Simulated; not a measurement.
# MoP: what changed settings do

The task: vary one input for MoP at random, run each variation, and where one fails, undo its changes one group at a time.

Method: DFT PBE, scalar-relativistic, plane waves, PAW for the reference; the trials change it, as their inputs show.

7 further runs of the same task are left out: 5 that didn't finish, 2 set aside as unsound or not needed.

## Step 1: The starting structure

The structure is hexagonal, space group P-6m2 (No. 187). The conventional cell has a = 3.223 Å, b = 3.223 Å, c = 3.191 Å, α = 90.00°, β = 90.00°, γ = 120.00°. Mo (site symmetry -6m2) is surrounded by 6 P at 2.45 Å. P (site symmetry -6m2) has 6 Mo at 2.45 Å as nearest neighbours.

Coordinates:

```cif
data_structure
_symmetry_space_group_name_H-M 'P 1'
_symmetry_Int_Tables_number 1
_cell_length_a 3.2230
_cell_length_b 3.2230
_cell_length_c 3.1910
_cell_angle_alpha 90.000
_cell_angle_beta 90.000
_cell_angle_gamma 120.000
_cell_volume 28.71
loop_
_atom_site_label
_atom_site_type_symbol
_atom_site_fract_x
_atom_site_fract_y
_atom_site_fract_z
_atom_site_occupancy
Mo1 Mo 0.00000 0.00000 0.00000 1
P1 P 0.33333 0.66667 0.50000 1
```

Source of the structure: the Crystallography Open Database. It is taken as it stands there.

## Step 2: The reference input

Input file input.yaml:

```yaml
crystal:
  lattice:
    - [3.2230000535, 0.0, 0.0]
    - [-1.6115000268, 2.7911999227, 0.0]
    - [0.0, 0.0, 3.191]
  atoms:
    - { symbol: Mo, position: [0.0, 0.0, 0.0] }
    - { symbol: P, position: [0.3333333333, 0.6666666667, 0.5] }
basis:
  ecutwfc: 420
kpoints:
  mp_grid: { grid: [6, 6, 4] }
hamiltonian:
  xc: pbe
scf:
  occupations: { method: gaussian, width: 0.1 }
output:
  forces: true
  stress: true
  eigenvalues: true
```

It was run beforehand and gave: -2856.5313 eV/atom at zero smearing, pressure 2.89 GPa, largest force 0.000 eV/Å, no gap on the mesh, in 6 SCF cycles and 1.9 s.

Settings here are deliberately varied, not converged. Energies are extrapolated to zero smearing. Many trials also carry a cap on SCF cycles, which stays when other changes are undone.

## Step 3: Trial 1

input.yaml: that of step 2 with these lines changed.

```diff
@@ -13,5 +13,8 @@
 hamiltonian:
-  xc: pbe
+  xc: blyp
 scf:
-  occupations: { method: gaussian, width: 0.1 }
+  occupations: { method: methfessel_paxton, width: 0.033 }
+  mixing: { beta: 0.052, preconditioner: kerker_dos }
+  initial_density: { chi_scale: 0, normalization: atom }
+  max_iter: 96
 output:
```

Launch:

```bash
$ dft run input.yaml --threads 1 --pin off --max-ram 1331MiB --backend cpu --events-out ev --progress --plain --runs-dir out
```

What it wrote, shortened:

```text
Warning: RAYON_NUM_THREADS=1 ignored (pool sized by the plan → 1); use --threads N
[...]
Pseudopotentials: kind: paw
Pseudopotential: Mo, paw, valence charge 14, recommended cutoff 420 eV (normal), Mo.paw
Pseudopotential: P, paw, valence charge 5, recommended cutoff 420 eV (normal), P.paw
Functional definition: BLYP
[...]
Crystal: 2 atoms, lattice volume = 28.706 Å³
Basis set: ecut = 420 eV, 551 PW (Γ), exchange–correlation on 48×48×48 points (8 copies of the dense FFT grid, shifted against one another)
Bands: 14, of which v1, the nominal top of the filled ones, is band 10 counted from 1 (9 counted from 0)
Symmetry: 12 space group operations
Space group: P-6m2 (ITA 187), of the structure as read, at distance tolerance 3.1e-5 Å
k-points: 21 of 144 (time reversal used)
[...]
SCF iter   1: F=—  HF=-5730.673870 eV  |F-HF|=—  |Δ(HF+E_count)|=         —  Δρ=9.49e-2  dr2=3.88e0  ethr=3.10e-3  ⟨swp⟩=5.9  Hψ=1744  notcnv=0
[...]
SCF iter  12: F=-5729.736822 eV  HF=-5729.736822 eV  |F-HF|=9.61e-9  |Δ(HF+E_count)|=   4.23e-8  S|Δr|=    0.00e0  Δρ=7.59e-6  dr2=1.07e-8  ethr=5.26e-10  ⟨swp⟩=6.4  Hψ=1065  notcnv=0
[...]
SCF converged after 12 iterations
Stability not checked: this state was not tested for a lower state beside it, because cold or Methfessel-Paxton smearing, or corrected tetrahedra, fill the levels in a way that the test cannot read (fill_not_monotonic; see scf.lower_state_search)
Free energy (F): -5729.736822 eV
[...]
E sigma→0 (E₀):  -5729.736720 eV
Entropy (-TS):   -0.000408 eV (-0.204 meV/atom)
Fermi energy:    17.759242 eV
[...]
--- Forces (eV/Å), atoms counted from 1 ---
  atom   1  Mo    -0.00000000    -0.00000000     0.00000000
  atom   2  P     -0.00000000    -0.00000000     0.00000000
[...]
--- Stress (GPa, compression-positive) ---
       13.578894      -0.000000       0.000000
        0.000000      13.578894       0.000000
        0.000000       0.000000      13.956486
  P = ⅓ Tr σ = 13.7048 GPa (137.048 kbar)
--- Band table (eV; the first three rows and the last of 21) ---
  k-point 0: bands = ["-43.5140", "-17.6520", "-17.4543", "-17.4543", "3.8932", "13.6967", "14.4408", "14.4408", "17.0359", "17.9738", "17.9738", "21.8135", "21.8135", "23.4920"]
[...]
```

Run time: 2.9 s. Hardware: 1 thread of an x86-64 CPU, shared host; peak memory 0.28 GiB.

The run converges in 12 SCF iterations on 21 irreducible k-points: pressure 13.70 GPa, no gap on the mesh.

## Step 4: Trial 2

input.yaml: that of step 2 with these lines changed.

```diff
@@ -14,4 +14,6 @@
   xc: pbe
+  pseudopotentials: { kind: uspp }
 scf:
   occupations: { method: gaussian, width: 0.1 }
+  max_iter: 86
 output:
@@ -20 +22,2 @@
   eigenvalues: true
+  optics: { e_range: [0, 10], sigma: 0.2 }
```

Launch:

```bash
$ dft run input.yaml --threads 1 --pin off --max-ram 1331MiB --backend cpu --events-out ev --progress --plain --runs-dir out
```

What it wrote:

```text
Error: YAML parse error: error: line 15 column 29: unknown variant `uspp`, expected one of nc, nc_fr, paw, paw_fr, all_electron
  --> <input>:15:29
   |
13 | hamiltonian:
14 |   xc: pbe
15 |   pseudopotentials: { kind: uspp }
   |                             ^ unknown variant `uspp`, expected one of nc, nc_fr, paw, paw_fr, all_electron
16 | scf:
17 |   occupations: { method: gaussian, width: 0.1 }
   |
```

Run time: 0.02 s. Hardware: 1 thread, shared host; peak memory 0.05 GiB.

The program refuses the input.

## Step 5: Trial 2, with the potentials set back

input.yaml: that of step 4 with these lines changed.

```diff
@@ -14,3 +14,2 @@
   xc: pbe
-  pseudopotentials: { kind: uspp }
 scf:
```

Launch:

```bash
$ dft run input.yaml --threads 1 --pin off --max-ram 1331MiB --backend cpu --events-out ev --progress --plain --runs-dir out
```

What it wrote:

```text
Warning: RAYON_NUM_THREADS=1 ignored (pool sized by the plan → 1); use --threads N
Engine: dft, x86_64-unknown-linux-gnu
Pseudopotentials: kind: paw
Pseudopotential: Mo, paw, valence charge 14, recommended cutoff 420 eV (normal), Mo.paw
Pseudopotential: P, paw, valence charge 5, recommended cutoff 420 eV (normal), P.paw
Functional definition: PBE
  parameter kappa = 0.804
  parameter beta = 0.06672455060314922
  exchange = pbe_x(kappa = kappa, mu = beta*pi^2/3)
  correlation = pbe_c(beta = beta)
Crystal: 2 atoms, lattice volume = 28.706 Å³
Basis set: ecut = 420 eV, 551 PW (Γ), exchange–correlation on 48×48×48 points (8 copies of the dense FFT grid, shifted against one another)
Bands: 14, of which v1, the nominal top of the filled ones, is band 10 counted from 1 (9 counted from 0)
Symmetry: 12 space group operations
Space group: P-6m2 (ITA 187), of the structure as read, at distance tolerance 3.1e-5 Å
k-points: 21 of 144 (time reversal used)
Non-local potential: Mo, projectors of the file, l = 0: 3, l = 1: 2, l = 2: 2, l = 3: 1
Non-local potential: P, projectors of the file, l = 0: 2, l = 1: 2, l = 2: 2
PAW form: soft (Blöchl's): semilocal exchange-correlation on the pseudo side does not see the compensation charge
PAW one-centre angular grid: Mo, 590 points (default); XC on 64 Gauss nodes
PAW one-centre angular grid: P, 110 points (default); XC on 64 Gauss nodes
Initial density: superposition of atomic densities (neutral atoms: chi_scale 0, normalization atom), corrected by the library's trained network
Initial wavefunctions: pseudopotential atomic-orbital guess
Functional: x = pbe(κ = 0.804, μ = 0.2195149727645171), c = pbe(β = 0.06672455060314922)
SCF iter   1: F=—  HF=-5713.066554 eV  |F-HF|=—  |Δ(HF+E_count)|=         —  Δρ=7.43e-3  dr2=9.56e-3  ethr=1.77e-3  ⟨swp⟩=5.0  Hψ=1709  notcnv=0
preconditioner: auto → none  [metal: Δε(μ)=0.115 eV  Ē_g=8.830 eV  σ=0.100 eV  W_gap=0.49  n_scr=8 (ndim 8)  ℏωp=23.0 eV  f_vac=0.000  D(μ)=1.71/eV (n_scr^D=20)  sad-step TF]
SCF iter   2: F=—  HF=-5713.066847 eV  |F-HF|=—  |Δ(HF+E_count)|=   2.94e-4  Δρ=4.41e-3  dr2=4.27e-3  ethr=5.03e-5  ⟨swp⟩=1.0  Hψ=463  notcnv=0
SCF iter   3: F=—  HF=-5713.066836 eV  |F-HF|=—  |Δ(HF+E_count)|=   1.13e-5  Δρ=3.54e-4  dr2=2.27e-5  ethr=2.25e-5  ⟨swp⟩=2.3  Hψ=428  notcnv=0
SCF iter   4: F=—  HF=-5713.066836 eV  |F-HF|=—  |Δ(HF+E_count)|=   1.55e-7  Δρ=9.70e-5  dr2=2.07e-6  ethr=1.19e-7  ⟨swp⟩=2.0  Hψ=470  notcnv=0
SCF iter   5: F=—  HF=-5713.066836 eV  |F-HF|=—  |Δ(HF+E_count)|=   5.81e-7  Δρ=3.44e-5  dr2=3.13e-7  ethr=1.09e-8  ⟨swp⟩=2.8  Hψ=435  notcnv=0
SCF iter   6: F=—  HF=-5713.066836 eV  |F-HF|=—  |Δ(HF+E_count)|=   2.18e-8  Δρ=8.55e-6  dr2=2.32e-8  ethr=1.65e-9  ⟨swp⟩=2.0  Hψ=365  notcnv=0
SCF iter   7: F=—  HF=-5713.066836 eV  |F-HF|=—  |Δ(HF+E_count)|=   3.06e-9  Δρ=1.30e-6  dr2=5.43e-10  ethr=1.22e-10  ⟨swp⟩=2.5  Hψ=411  notcnv=0
SCF iter   8: F=-5713.066836 eV  HF=-5713.066836 eV  |F-HF|=1.82e-12  |Δ(HF+E_count)|=  7.28e-11  Δρ=8.93e-8  dr2=2.38e-12  ethr=1.00e-12  ⟨swp⟩=5.4  Hψ=1474  notcnv=0
SCF 1 converged in 8 iterations: F = -5713.066836 eV  dr2 = 2.38e-12
Optics k sum: 0 of 21 k-points
[...]
```

Run time: 45 s. Hardware: 1 thread of an x86-64 CPU, shared host.

It was stopped at the time limit.

The trial was not followed further.

## Step 6: Trial 3

input.yaml: that of step 2 with these lines changed.

```diff
@@ -10,2 +10,3 @@
   ecutwfc: 420
+  ecutrho_ratio: 2
 kpoints:
@@ -13,5 +14,7 @@
 hamiltonian:
-  xc: pbe
+  xc: pbesol
 scf:
-  occupations: { method: gaussian, width: 0.1 }
+  occupations: { method: fermi_dirac, width: "0.01 Ry" }
+  n_extra_bands: 5
+  max_iter: 62
 output:
@@ -20 +23,2 @@
   eigenvalues: true
+  dos: { method: smearing }
```

Launch:

```bash
$ dft run input.yaml --threads 1 --pin off --max-ram 1331MiB --backend cpu --events-out ev --progress --plain --runs-dir out
```

What it wrote, shortened:

```text
Warning: basis.ecutrho_ratio = 2 (ecutrho = 840 eV) is below the records' recommended 1680 eV
settings of this run that can trade accuracy for cost: basis.ecutrho_ratio < 4. Do not mix this run's numbers with those of runs without the same settings; the input reference describes each key
Warning: RAYON_NUM_THREADS=1 ignored (pool sized by the plan → 1); use --threads N
scf.n_extra_bands = 5 over 10 filled bands (N_el = 19.0): the run solves 15 bands
[...]
Pseudopotentials: kind: paw
Pseudopotential: Mo, paw, valence charge 14, recommended cutoff 420 eV (normal), Mo.paw
Pseudopotential: P, paw, valence charge 5, recommended cutoff 420 eV (normal), P.paw
Functional definition: PBEsol
[...]
Crystal: 2 atoms, lattice volume = 28.706 Å³
Basis set: ecut = 420 eV, 551 PW (Γ), exchange–correlation on 36×36×36 points (8 copies of the dense FFT grid, shifted against one another)
[...]
SCF converged after 6 iterations
Free energy (F): -5639.061366 eV
[...]
E sigma→0 (E₀):  -5639.036132 eV
Entropy (-TS):   -0.050466 eV (-25.233 meV/atom)
Fermi energy:    17.145350 eV
[...]
--- Forces (eV/Å), atoms counted from 1 ---
  atom   1  Mo    -0.00000000    -0.00000000     0.00000000
  atom   2  P     -0.00000000    -0.00000000     0.00000000
[...]
--- Stress (GPa, compression-positive) ---
       -3.649522      -0.000000       0.000000
       -0.000000      -3.649522       0.000000
        0.000000       0.000000      -2.834660
  P = ⅓ Tr σ = -3.3779 GPa (-33.779 kbar)
--- Band table (eV; the first three rows and the last of 21) ---
  k-point 0: bands = ["-43.9651", "-18.1327", "-17.9372", "-17.9372", "3.2410", "12.9337", "13.8425", "13.8425", "16.4649", "17.4253", "17.4253", "21.2975", "21.2975", "22.6484", "26.0754"]
[...]
settings of this run that can trade accuracy for cost: basis.ecutrho_ratio < 4. Do not mix this run's numbers with those of runs without the same settings; the input reference describes each key
```

It took 2.4 s on 1 thread of an x86-64 CPU, shared host; peak memory 0.29 GiB.

The run converges in 6 SCF iterations on 21 irreducible k-points: pressure -3.38 GPa, no gap on the mesh. It warns that the density cutoff lies under the recommended one.

## Step 7: Trial 4

input.yaml: that of step 2 with these lines changed.

```diff
@@ -9,9 +9,10 @@
 basis:
-  ecutwfc: 420
+  ecutwfc: "17 Ha"
 kpoints:
-  mp_grid: { grid: [6, 6, 4] }
+  mp_grid: { kspacing: 1.5 }
 hamiltonian:
-  xc: pbe
+  xc: revpbe
 scf:
-  occupations: { method: gaussian, width: 0.1 }
+  occupations: { method: fermi_dirac, width: 0.065 }
+  max_iter: 40
 output:
```

Launch:

```bash
$ dft run input.yaml --threads 1 --pin off --max-ram 1331MiB --backend cpu --events-out ev --progress --plain --runs-dir out
```

What it wrote, shortened:

```text
Warning: RAYON_NUM_THREADS=1 ignored (pool sized by the plan → 1); use --threads N
[...]
Pseudopotentials: kind: paw
Pseudopotential: Mo, paw, valence charge 14, recommended cutoff 420 eV (normal), Mo.paw
Pseudopotential: P, paw, valence charge 5, recommended cutoff 420 eV (normal), P.paw
Functional definition: revPBE
[...]
Crystal: 2 atoms, lattice volume = 28.706 Å³
Basis set: ecut = 462.593566181796 eV, 635 PW (Γ), exchange–correlation on 48×48×48 points (8 copies of the dense FFT grid, shifted against one another)
Bands: 14, of which v1, the nominal top of the filled ones, is band 10 counted from 1 (9 counted from 0)
Symmetry: 12 space group operations
Space group: P-6m2 (ITA 187), of the structure as read, at distance tolerance 3.1e-5 Å
k-points: 4 of 8
[...]
SCF iter   1: F=—  HF=-5719.379025 eV  |F-HF|=—  |Δ(HF+E_count)|=         —  Δρ=2.64e-2  dr2=2.79e-1  ethr=1.77e-3  ⟨swp⟩=5.2  Hψ=329  notcnv=0
[...]
SCF iter   6: F=-5719.311693 eV  HF=-5719.311693 eV  |F-HF|=5.82e-10  |Δ(HF+E_count)|=   9.96e-8  Δρ=4.83e-6  dr2=3.39e-9  ethr=5.26e-10  ⟨swp⟩=4.8  Hψ=231  notcnv=0
[...]
SCF converged after 6 iterations
Free energy (F): -5719.311693 eV
[...]
E sigma→0 (E₀):  -5719.309362 eV
Entropy (-TS):   -0.004662 eV (-2.331 meV/atom)
Fermi energy:    17.078456 eV
[...]
--- Forces (eV/Å), atoms counted from 1 ---
  atom   1  Mo    -0.00000000    -0.00000000     0.00000000
  atom   2  P      0.00000000    -0.00000000     0.00000000
[...]
--- Stress (GPa, compression-positive) ---
       11.311002       0.000000       0.000000
       -0.000000      11.311002       0.000000
        0.000000       0.000000      22.867795
  P = ⅓ Tr σ = 15.1633 GPa (151.633 kbar)
--- Band table (eV) ---
  k-point 0: bands = ["-44.2769", "-18.3482", "-18.2216", "-18.2216", "3.5531", "12.9975", "13.9404", "13.9404", "16.8219", "17.3588", "17.3588", "21.5028", "21.5028", "22.9706"]
[...]
```

It took 1 s on 1 thread of an x86-64 CPU, shared host; peak memory 0.28 GiB.

The run converges in 6 SCF iterations on 4 irreducible k-points: pressure 15.16 GPa, no gap on the mesh.

## Step 8: Trial 5

Input file input.yaml:

```yaml
crystal:
  lattice:
    - [3.2230000535, 0.0, 0.0]
    - [-1.6115000268, 2.7911999227, 0.0]
    - [0.0, 0.0, 3.191]
  atoms:
    - { symbol: Mo, position: [0.051, 0.079, 0.671] }
    - { symbol: P, position: [0.3843333333, 0.7456666667, 1.171] }
basis:
  ecutwfc: 420
kpoints: {}
hamiltonian:
  xc: scan
scf:
  occupations: { method: fermi_dirac, width: 0.0058 }
  convergence: { dr2_threshold: "1e-7 eV" }
  max_iter: 61
output:
  forces: true
  stress: true
  eigenvalues: true
```

Launch:

```bash
$ dft run input.yaml --threads 1 --pin off --max-ram 1331MiB --backend cpu --events-out ev --progress --plain --runs-dir out
```

What it wrote:

```text
Error: YAML parse error: error: line 11 column 10: kpoints: type `mp_grid` (a Monkhorst-Pack mesh) or `list` (k-points with their weights)
  --> <input>:11:10
   |
 9 | basis:
10 |   ecutwfc: 420
11 | kpoints: {}
   |          ^ kpoints: type `mp_grid` (a Monkhorst-Pack mesh) or `list` (k-points with their weights)
12 | hamiltonian:
13 |   xc: scan
   |
```

Wall time 0.03 s (1 thread, shared host); peak memory 0.05 GiB.

The program refuses the input.

## Step 9: Trial 5, with the k-points set back

input.yaml: that of step 8 with these lines changed.

```diff
@@ -10,3 +10,4 @@
   ecutwfc: 420
-kpoints: {}
+kpoints:
+  mp_grid: { grid: [6, 6, 4] }
 hamiltonian:
```

Launch:

```bash
$ dft run input.yaml --threads 1 --pin off --max-ram 1331MiB --backend cpu --events-out ev --progress --plain --runs-dir out
```

What it wrote:

```text
Error: YAML parse error: error: line 14 column 7: hamiltonian.xc: unknown variant `scan`, expected one of `lda`, `lda-pw`, `pw92`, `pbe`, `pbesol`, `rpbe`, `revpbe`, `blyp`, `pbe0`, `revpbe0`, `b3lyp`, `b3lyp5`, `hse06`, `wpbeh`, `hiss`, `lc_wpbe`, `cam_b3lyp`, `hf`, `r2scan`, `r2scanh`, `r2scan0`, `r2scan50`
  --> <input>:14:7
   |
12 |   mp_grid: { grid: [6, 6, 4] }
13 | hamiltonian:
14 |   xc: scan
   |       ^ hamiltonian.xc: unknown variant `scan`, expected one of `lda`, `lda-pw`, `pw92`, `pbe`, `pbesol`, `rpbe`, `revpbe`, `blyp`, `pbe0`, `revpbe0`, `b3lyp`, `b3lyp5`, `hse06`, `wpbeh`, `hiss`, `lc_wpbe`, `cam_b3lyp`, `hf`, `r2scan`, `r2scanh`, `r2scan0`, `r2scan50`
15 | scf:
16 |   occupations: { method: fermi_dirac, width: 0.0058 }
   |
```

Wall time 0.05 s (1 thread, shared host); peak memory 0.05 GiB.

The program refuses the input.

## Step 10: Trial 5, with the functional set back

input.yaml: that of step 9 with these lines changed.

```diff
@@ -13,3 +13,3 @@
 hamiltonian:
-  xc: scan
+  xc: pbe
 scf:
```

Launch:

```bash
$ dft run input.yaml --threads 1 --pin off --max-ram 1331MiB --backend cpu --events-out ev --progress --plain --runs-dir out
```

What it wrote, shortened:

```text
Warning: output.stress: scf.convergence.dr2_threshold = 1e-7 eV (the SCF's general default) is looser than the 2e-10 eV advised for a printed stress (1e-10 eV for each atom of the cell: 2). What an SCF threshold leaves in a stress goes as its square root, and in the free energy as the [...]
Warning: RAYON_NUM_THREADS=1 ignored (pool sized by the plan → 1); use --threads N
[...]
Pseudopotentials: kind: paw
Pseudopotential: Mo, paw, valence charge 14, recommended cutoff 420 eV (normal), Mo.paw
Pseudopotential: P, paw, valence charge 5, recommended cutoff 420 eV (normal), P.paw
Functional definition: PBE
[...]
Crystal: 2 atoms, lattice volume = 28.706 Å³
Basis set: ecut = 420 eV, 551 PW (Γ), exchange–correlation on 48×48×48 points (8 copies of the dense FFT grid, shifted against one another)
Bands: 14, of which v1, the nominal top of the filled ones, is band 10 counted from 1 (9 counted from 0)
Symmetry: 12 space group operations
Space group: P-6m2 (ITA 187), of the structure as read, at distance tolerance 3.1e-5 Å
k-points: 21 of 144 (time reversal used)
[...]
SCF iter   1: F=—  HF=-5713.060324 eV  |F-HF|=—  |Δ(HF+E_count)|=         —  Δρ=7.13e-3  dr2=8.56e-3  ethr=1.77e-3  ⟨swp⟩=6.1  Hψ=1800  notcnv=0
[...]
SCF iter   6: F=-5713.060977 eV  HF=-5713.060977 eV  |F-HF|=1.98e-10  |Δ(HF+E_count)|=   4.08e-9  Δρ=1.46e-6  dr2=1.61e-10  ethr=3.04e-11  ⟨swp⟩=3.1  Hψ=975  notcnv=0
[...]
SCF converged after 6 iterations
Free energy (F): -5713.060977 eV
[...]
E sigma→0 (E₀):  -5713.060666 eV
Entropy (-TS):   -0.000623 eV (-0.311 meV/atom)
Fermi energy:    17.284403 eV
[...]
--- Forces (eV/Å), atoms counted from 1 ---
  atom   1  Mo    -0.00000000    -0.00000000     0.00000000
  atom   2  P     -0.00000000    -0.00000000     0.00000000
[...]
--- Stress (GPa, compression-positive) ---
        2.525281      -0.000000       0.000000
       -0.000000       2.525281       0.000000
        0.000000       0.000000       3.538406
  P = ⅓ Tr σ = 2.8630 GPa (28.630 kbar)
--- Band table (eV; the first three rows and the last of 21) ---
  k-point 0: bands = ["-43.9558", "-18.0961", "-17.9011", "-17.9011", "3.3453", "13.0811", "13.9531", "13.9531", "16.5611", "17.5232", "17.5232", "21.3958", "21.3958", "22.8132"]
[...]
```

It took 2 s on 1 thread of an x86-64 CPU, shared host; peak memory 0.3 GiB.

The run converges in 6 SCF iterations on 21 irreducible k-points: energy 0.98 meV per atom above the reference, pressure 2.86 GPa, no gap on the mesh. It warns that the typed SCF threshold is loose for the stress.

[end of part 1 of 2]
